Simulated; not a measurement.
**How the vibrations of Ag change with volume**

Computed with an electronic-structure code, DFT LDA, scalar-relativistic, plane waves, PAW. Plane waves to 420 eV; Γ-centred k mesh 20×20×20; Fermi-Dirac smearing of 0.15 eV. No spin polarisation. Phonons by linear response, acoustic sum rule imposed.

The cell, relaxed at this level:
```xyz
1
Lattice="-1.5913 1.5913 1.5913 1.5913 -1.5913 1.5913 1.5913 1.5913 -1.5913" Properties=species:S:1:pos:R:3 pbc="T T T"
Ag    0.0000    0.0000    0.0000
```

In a metal, frequencies depend on the k mesh and the smearing, soft modes most. Some empty bands missed the eigensolver's threshold.

Cells at 0.98 and 1.02 times the equilibrium volume were relaxed in shape and atoms as far as symmetry leaves them free; γ = −d ln ν / d ln V, modes matched by rank. Linear response on a 2×2×2 q mesh; q in fractions of the reciprocal vectors.

Question: Give the frequencies (cm⁻¹) at the three volumes and the mode Grüneisen parameters.

Answer:
```csv
q,0.98 V,V,1.02 V,γ,degeneracy
0.00 0.00 -0.50,25i,26i,26i,–,1
0.00 0.00 -0.50,127,122,116,2.24,1
0.00 0.00 -0.50,200,190,180,2.69,1
-0.50 -0.50 -0.50,185,176,168,2.42,3
```

i marks imaginary modes: the cell is unstable against these displacements at all three volumes, and γ isn't given for them.

Question: What pressures hold the two strained cells, and what bulk modulus follows?

Answer: 2.89 GPa at 0.98 V and -2.53 GPa at 1.02 V, so B = −dP/d ln V ≈ 135 GPa.

This bcc form isn't the element's structure at ambient conditions.

Cost: 6 runs of about 5.3 core-minutes in all, on Intel Xeon Platinum 8259CL (Skylake/Cascade Lake) (shared hosts).